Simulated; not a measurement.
# Calculated core-level photoemission for GeSe

Cell: a computed structure from the Materials Project (it need not be an observed phase), taken as it stands, repeated to a supercell; a hole's nearest image is 7.9 Å away.

Space group Fm-3m (No. 225); a = 5.6169 Å.

| site | Wyckoff | site symmetry | x | y | z |
| --- | --- | --- | --- | --- | --- |
| Ge1 | 4a | m-3m | 0.0000 | 0.0000 | 0.0000 |
| Se9 | 4b | m-3m | 0.5000 | 0.5000 | 0.5000 |

One atom of each set is listed; the run and its k-mesh use a cell of 16 atoms with edges of 7.94, 7.94, 7.94 Å.

Level of theory: DFT, PBE, plane waves and PAW, scalar-relativistic, 420 eV cutoff, Γ-centred 3×3×3 k-points, fixed occupations.

Each value is a total-energy difference between the cell with one core hole and the ground state (ΔSCF), counted from the top of the valence band. The valence electrons get no spin in the cell with the hole, so they can't polarise against the unpaired core electron; that puts absolute values high, by some tenths of an eV and in some cases by about 1 eV. The periodic images are corrected with the calculated ε∞ = 56.61.

(1) Give the Ge 3d, Se 3d lines of each distinct site.

The program doubts some values: the cell is too small to check the potential alignment. Absolute PBE values can be off by an eV or more. Multiplets, satellites and widths aren't calculated.

The run took 50 s of wall time (50 s of CPU time) and 0.75 GiB at its peak, on 1 thread of Arm Neoverse V1 (aarch64; 8 cores open to the job, memory cap 2.5 GiB, no GPU), a shared host with a load of 0.2 a core.

## Answers

(1) 

```
 line  atom     first shell  E_B (eV)  j = l + ½ / j = l − ½ (eV)
Ge 3d     1  6 Se at 2.81 Å      30.1                 29.8 / 30.4
Se 3d     9  6 Ge at 2.81 Å      54.1                 53.7 / 54.6
```

For p, d and f shells E_B is the weighted mean of the two lines, whose splitting comes from the free atom's Dirac orbitals.
